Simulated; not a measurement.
# AlAs (F-43m): notebook

Aim: see how the results for AlAs move with the level of theory and the settings. Levels: PBE, HSE06, PBE0. Tasks: single point.

Program: an electronic-structure code. These are calculated values, not measurements. Logs are shortened: lines on timing, memory, paths and dates and some standing lists are left out, and cuts for length are marked.

## (1) The crystal as given

It takes space group F-43m (No. 216, cubic). Conventional cell: a = 5.661 Å, b = 5.661 Å, c = 5.661 Å, α = 90.00°, β = 90.00°, γ = 90.00°. Around As (site symmetry -43m) lie 4 Al at 2.45 Å. Al (site symmetry -43m) is surrounded by 4 As at 2.45 Å.

## (2) Single point, PBE

Input file input.yaml:

```yaml
crystal:
  lattice:
    - [0.0, 2.8304, 2.8304]
    - [2.8304, 0.0, 2.8304]
    - [2.8304, 2.8304, 0.0]
  atoms:
    - { symbol: As, position: [0.75, 0.75, 0.75] }
    - { symbol: Al, position: [0.0, 0.0, 0.0] }
kpoints:
  mp_grid: { grid: [6, 6, 6] }
scf:
  occupations: { method: fermi_dirac, width: 0.05 }
hamiltonian:
  xc: pbe
  pseudopotentials: { kind: all_electron, datasets: crystal }
output:
  forces: true
  stress: true
  eigenvalues: true
```

Potentials or basis: all-electron PAW datasets made for the crystal.

Started as:

```bash
> dft run input.yaml --threads 1 --pin off --max-ram 3072MiB --backend cpu --events-out ev --progress --plain --runs-dir out
```

Standard output:

```text
Warning: RAYON_NUM_THREADS=1 ignored (pool sized by the plan → 1); use --threads N
hamiltonian.pseudopotentials.datasets: crystal makes datasets for this crystal and solves the spheres of its atoms anew in each pass: cutoff 180.0 eV, the density's 1080.0 eV; for an error of 0.50 meV an atom under PBE, 1.0 meV for the cell; an energy difference from a run of another recipe may be off by several times the error for the cell, under r2SCAN by more, where some 0.1 meV an atom stays at smaller errors; Al in spheres of 1.201 Å, 3 of its electrons in bands, 8 on its site; As in spheres of 1.244 Å, 5 of its electrons in bands, 10 on its site; only band paths and densities of states list, in semicore columns, the levels of the semicore shells that are solved separately: 2s of Al, 2p of Al, 3d of As
Engine: dft, x86_64-unknown-linux-gnu
Pseudopotentials: kind: all_electron
Pseudopotential: As, paw, valence charge 15, recommended cutoff 180 eV (normal), crystal/all_electron/pbe/scalar/gaussian/As, Koelling and Harmon's equation, gaussian nucleus
Pseudopotential: Al, paw, valence charge 11, recommended cutoff 180 eV (normal), crystal/all_electron/pbe/scalar/gaussian/Al, Koelling and Harmon's equation, gaussian nucleus
Functional definition: PBE
  parameter kappa = 0.804
  parameter beta = 0.06672455060314922
  exchange = pbe_x(kappa = kappa, mu = beta*pi^2/3)
  correlation = pbe_c(beta = beta)
Crystal: 2 atoms, lattice volume = 45.350 Å³
Basis set: ecut = 180 eV, 259 PW (Γ), exchange–correlation on 48×48×48 points (8 copies of the dense FFT grid, shifted against one another)
Bands: 8, of which v1, the nominal top of the filled ones, is band 4 counted from 1 (3 counted from 0)
Symmetry: 24 space group operations
Space group: F-43m (ITA 216), of the structure as read, at distance tolerance 3.6e-5 Å
k-points: 16 of 216 (time reversal used)
Non-local potential: As, projectors of the file, l = 0: 1, l = 1: 1
Non-local potential: Al, projectors of the file, l = 0: 1, l = 1: 1
PAW form: soft (Blöchl's): semilocal exchange-correlation on the pseudo side does not see the compensation charge
PAW one-centre angular grid: As, 110 points (default); XC on its mesh's 1875 points in the sphere
PAW one-centre angular grid: Al, 110 points (default); XC on its mesh's 1959 points in the sphere
Initial density: superposition of atomic densities (neutral atoms: chi_scale 0, normalization atom)
Initial wavefunctions: pseudopotential atomic-orbital guess
Functional: x = pbe(κ = 0.804, μ = 0.2195149727645171), c = pbe(β = 0.06672455060314922)
iter 1 solved again at ethr=1.09e-2 eV; its pass at ethr=1.00e-1 eV (dr2=8.72e-1 eV) is discarded
SCF iter   1: F=—  HF=-68132.567530 eV  |F-HF|=—  |Δ(HF+E_count)|=         —  Δρ=3.91e-2  dr2=9.07e-1  ethr=1.09e-2  ⟨swp⟩=2.7  Hψ=759  notcnv=0
preconditioner: auto → none  [insulator: Δε(μ)=1.928 eV  Ē_g=10.141 eV  σ=0.050 eV  W_gap=1.00  n_scr=8 (ndim 8)  ℏωp=15.6 eV  f_vac=0.000  D(μ)=0.00/eV (n_scr^D=0)  ε∞_Penn≈3.4]
SCF iter   2: F=—  HF=-68132.393378 eV  |F-HF|=—  |Δ(HF+E_count)|=   1.74e-1  Δρ=1.58e-2  dr2=8.74e-2  ethr=1.09e-2  ⟨swp⟩=2.4  Hψ=263  notcnv=0
iter 3 solved again at ethr=1.08e-4 eV; its pass at ethr=1.09e-3 eV (dr2=8.67e-3 eV) is discarded
SCF iter   3: F=—  HF=-68132.402805 eV  |F-HF|=—  |Δ(HF+E_count)|=   9.43e-3  Δρ=4.28e-3  dr2=8.42e-3  ethr=1.08e-4  ⟨swp⟩=2.1  Hψ=569  notcnv=0
SCF iter   4: F=—  HF=-68132.403353 eV  |F-HF|=—  |Δ(HF+E_count)|=   5.48e-4  Δρ=5.03e-4  dr2=8.68e-5  ethr=1.05e-4  ⟨swp⟩=2.0  Hψ=213  notcnv=0
SCF iter   5: F=—  HF=-68132.404046 eV  |F-HF|=—  |Δ(HF+E_count)|=   6.93e-4  Δρ=1.73e-4  dr2=1.26e-5  ethr=1.08e-6  ⟨swp⟩=2.9  Hψ=330  notcnv=0
SCF iter   6: F=—  HF=-68132.404047 eV  |F-HF|=—  |Δ(HF+E_count)|=   1.40e-6  Δρ=3.61e-5  dr2=3.53e-7  ethr=1.57e-7  ⟨swp⟩=2.1  Hψ=194  notcnv=0
iter 7 closing phase opened: the close's accurate solve read dr2=6.39e-8 eV against 6.25e-8 eV; the close is withheld, and while its budget lasts the loop goes on, solving accurately
SCF iter   7: F=-68132.404047 eV  HF=-68132.404047 eV  |F-HF|=7.21e-8  |Δ(HF+E_count)|=   7.19e-8  Δρ=9.90e-6  dr2=6.20e-8  ethr=4.41e-9  ⟨swp⟩=3.0  Hψ=527  notcnv=0
SCF iter   8: F=—  HF=-68132.404047 eV  |F-HF|=—  |Δ(HF+E_count)|=  4.51e-10  Δρ=1.00e-5  dr2=6.40e-8  ethr=1.00e-12  ⟨swp⟩=1.8  Hψ=146  notcnv=0
SCF iter   9: F=-68132.404047 eV  HF=-68132.404047 eV  |F-HF|=3.64e-10  |Δ(HF+E_count)|=   3.39e-8  Δρ=2.27e-6  dr2=1.48e-9  ethr=1.00e-12  ⟨swp⟩=4.1  Hψ=319  notcnv=0
SCF 1 converged in 9 iterations: F = -68132.404048 eV  dr2 = 1.48e-9
  Residual-converged pass: the last iteration was solved by the pass's rule, and is the pass (adopted: true)  max |occ|·‖R‖ = 5.1e-6 eV (tolerance 5.3e-6 eV)  dr2=1.48e-9  dr2_onsite=1.32e-9
SCF converged after 9 iterations
Free energy (F): -68132.404048 eV
Harris-Foulkes:  -68132.404048 eV  (|F-HF|=3.64e-10)
Internal energy: -68132.404048 eV  (E = F + TS)
E sigma→0 (E₀):  -68132.404048 eV
Entropy (-TS):   -0.000000 eV (-0.000 meV/atom)
Past the cutoff: the bands carry plane waves up to 1.75 times it, of which those up to 1.5 times it add -0.000273 eV an atom, each by itself; the spheres take 0.000043 eV an atom off the energy for waves past 1.75 times it
By the cutoff:   a pressure is off by up to 0.005 GPa (1.2 times the spheres' own share and the shells' term, over an atom's volume, and 0.004 GPa: a bound that held against runs at twice the plane waves)
Past the cutoffs: a stress includes 0.0015 GPa for waves and charges beyond them, in addition to the slope of what the spheres take
In the spheres:  the bands' charges fall short by 3.9e-6 e at most (sound up to 1e-3), those of shells solved beside the bands by 1.1e-7 e (sound up to 5e-4)
Fermi energy:    8.084883 eV
--- Per-component energies (eV) ---
  E_band       = 21.606750
  E_kinetic    = 90.281360
  E_local      = -2717.129904  (includes V_loc(G=0)·N_el)
  E_nonlocal   = 10.145168
  E_hartree    = 1279.238393
  E_xc         = -90.240344
  E_vxc        = -109.038139  (∫ρ·V_xc dr)
  E_paw        = -72294.208237  (= ΣΔE_a)
  E_vpaw       = -7754.877234  (= ΣTr[D̂ρ^β])
  E_ewald      = -2354.239711
  E_smearing   = -0.000000  (= −TS)
  E_closure    = 7943.749226  (closes the sum)
  Σ components = -68132.404048   (vs F -68132.404048, Δ=0.00e0)
  The terms above E_closure are by the made datasets' own strengths, without shells solved beside the bands.
--- Forces (eV/Å), atoms counted from 1 ---
  atom   1  As     0.00000000    -0.00000000     0.00000000
  atom   2  Al    -0.00000000     0.00000000     0.00000000
  max |Σ_I F_I| component: 1.02e-16 eV/Å
--- Stress (GPa, compression-positive) ---
        2.580719      -0.000000       0.000000
        0.000000       2.580719       0.000000
       -0.000000       0.000000       2.580719
  P = ⅓ Tr σ = 2.5807 GPa (25.807 kbar)
  It holds what live shells' own plane waves past their cutoff add
--- Band table (eV; the first three rows and the last of 16) ---
  k-point 0: bands = ["-4.5033", "7.3641", "7.3641", "7.3641", "9.4164", "11.6595"]
  k-point 1: bands = ["-4.2353", "5.2697", "7.1016", "7.1016", "10.1903", "12.0958"]
  k-point 2: bands = ["-3.5574", "2.8767", "6.7018", "6.7018", "9.7351", "12.2344"]
  k-point 15: bands = ["-2.5130", "2.1767", "4.4333", "4.6800", "10.5396", "11.4853"]
```

Run time: 16 s. Hardware: 1 thread of Intel Xeon at 2.50GHz (Skylake/Cascade Lake), shared host; peak memory 0.41 GiB.

Results:

```
Free energy            : -68132.4040 eV
Pressure               : 2.6 GPa
Band gap on the k mesh : 1.44 eV, indirect (least direct gap 2.05 eV)
```

Levels at points of the mesh, in eV from the valence-band top:
```csv
k point,band 1,band 2,band 3,band 4,band 5,band 6
"(0.00, 0.00, 0.00)",-11.87,0.00,0.00,0.00,2.05,4.30
"(0.00, 0.00, -0.50)",-10.45,-5.56,-0.82,-0.82,2.14,4.69
"(0.00, -0.50, -0.50)",-9.90,-5.42,-2.17,-2.17,1.44,2.30
```

## (3) Single point, HSE06

input.yaml, as its differences from that of step 2:

```diff
@@ -13,3 +13,3 @@
 hamiltonian:
-  xc: pbe
+  xc: hse06
   pseudopotentials: { kind: all_electron, datasets: crystal }
@@ -18,2 +18 @@
   stress: true
-  eigenvalues: true
```

Potentials or basis: all-electron PAW datasets made for the crystal.

Started as:

```bash
> dft run input.yaml --threads 1 --pin off --max-ram 3072MiB --backend cpu --events-out ev --progress --plain --runs-dir out
```

It took 20 min on 1 thread of Intel Xeon at 2.50GHz (Skylake/Cascade Lake), shared host; peak memory 0.92 GiB.

Results (log left out):

- Free energy: -68133.2816 eV
- Pressure: 0.9 GPa
- Band gap on the k mesh: 2.08 eV, indirect (least direct gap 2.95 eV)

Levels at points of the mesh, in eV from the valence-band top:
```
             k point  band 11  band 12  band 13  band 14
  (0.00, 0.00, 0.00)     0.00     0.00     0.00     2.95
 (0.00, 0.00, -0.50)    -6.12    -0.90    -0.90     2.93
(0.00, -0.50, -0.50)    -5.96    -2.38    -2.38     2.08
```

A k mesh can miss the band edges.

## (4) Single point, PBE0

input.yaml, as its differences from that of step 3:

```diff
@@ -13,3 +13,3 @@
 hamiltonian:
-  xc: hse06
+  xc: pbe0
   pseudopotentials: { kind: all_electron, datasets: crystal }
```

Started as:

```bash
> dft run input.yaml --threads 1 --pin off --max-ram 3072MiB --backend cpu --events-out ev --progress --plain --runs-dir out
```

Run time: 26 min. Hardware: 1 thread of Intel Xeon at 2.50GHz (Skylake/Cascade Lake), shared host; peak memory 0.91 GiB.

Results (log left out):

```yaml
Free_energy: -68133.4138 eV
Pressure: 0.8 GPa
Band_gap_on_the_k_mesh: 2.73 eV, indirect (least direct gap 3.59 eV)
```

Levels at points of the mesh, in eV from the valence-band top:
```tsv
k point	band 11	band 12	band 13	band 14
(0.00, 0.00, 0.00)	0.00	0.00	0.00	3.59
(0.00, 0.00, -0.50)	-6.21	-0.92	-0.92	3.59
(0.00, -0.50, -0.50)	-6.05	-2.42	-2.42	2.73
```

A k mesh can miss the band edges.

## (5) Summary

```csv
level,cutoff (eV),gap on the mesh (eV),pressure (GPa)
PBE,180,1.44,2.6
HSE06,340,2.08,0.9
PBE0,340,2.73,0.8
```

Alike in all rows: task single point; potentials or basis all-electron PAW datasets made for the crystal; no spin polarisation; cell as given; k mesh 6 × 6 × 6; smearing fermi-dirac 0.05 eV.

On the cell as given the gap runs from 1.44 eV (PBE) to 2.73 eV (PBE0). The pressure there spans 0.8 GPa (PBE0) to 2.6 GPa (PBE); a positive pressure means that this level wants a larger cell, a negative one a smaller.

Compare energies only between runs with the same functional and basis.
